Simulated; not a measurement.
Ag₃BO₃, a database entry at a rescaled volume

```
Ag B O
1.0
     4.94865    2.85710    1.12977
    -4.94865    2.85710    1.12977
     0.00000   -5.71421    1.12977
Ag B O
3 1 3
Direct
  0.50050 0.49950 0.00000
  0.00000 0.50050 0.49950
  0.49950 0.00000 0.50050
  0.00000 0.00000 0.00000
  0.86200 0.13800 0.00000
  0.00000 0.86200 0.13800
  0.13800 0.00000 0.86200
```

Method: PBE, no spin polarisation; PAW, plane waves to 420 eV, 8×8×8 Γ-centred mesh, cold occupations (width 0.0617 eV), atoms fixed.

**Question.** How is the charge shared?

**Answer.** Bader charges in e: Ag +0.56, B +2.34, O -1.34. In the mean B gives up most and O takes most.

**Question.** Is it stable against the elements?

**Answer.** -0.83 eV an atom against the elements' usual phases (free molecules for gases, crystals otherwise, with no correction for O₂ or N₂), so it is bound against them; other compounds may still compete. Relaxing would lower it.

**Question.** Where is the largest force?

**Answer.** The largest is on Ag2 (and as large on other atoms): 0.34 eV/Å, components (0.17, -0.30, 0.00). It makes 109° with the line to a nearest neighbour, O7 at 2.13 Å.

**Question.** Is there a gap?

**Answer.** It is a metal, with about 3 states/eV a cell as the mean within 0.25 eV of the Fermi level, mostly O p (45 %) and Ag d (42 %).

Origin: a database entry at a rescaled volume. Caveats: many states at the Fermi level without spin polarisation, so a magnetic state may lie lower.

The run behind this (7 atoms in its input) took 85 s of wall time on one thread (processor not recorded). The program was a development build.
